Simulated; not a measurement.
Relativistic treatment of InTe

```
In Te
1.0
     0.00000    3.11983    3.11983
     3.11983    0.00000    3.11983
     3.11983    3.11983    0.00000
In Te
1 1
Direct
  0.00000 0.00000 0.00000
  0.50000 0.50000 0.50000
```

Atom numbers follow the list: In1, Te2.

The cell is the one relaxed in the Materials Project (mp-2597), not relaxed further here; entries there can be hypothetical.

One fixed cell is solved with r²SCAN by full-potential LAPW under different relativistic treatments. Pressure is positive in compression.

No spin–orbit coupling, which matters for the heavy atoms here.

The runs use a Γ-centred 9×9×9 k mesh, Fermi–Dirac smearing of 0.08 eV, basis error target 0.25 meV/atom, no spin polarisation.

```tsv
setting	P (GPa)
scalar-relativistic	-0.04
non-relativistic	?
scalar-relativistic, point nuclei	-0.04
```

(1) Fill in "P (GPa)" for the row "non-relativistic".

Answers

(1) 0.61.

Time and hardware: 3 timed runs behind this (inputs of 2 atoms) took 18 to 33 s of wall time each, on one thread (processor not recorded). The program was a development build.
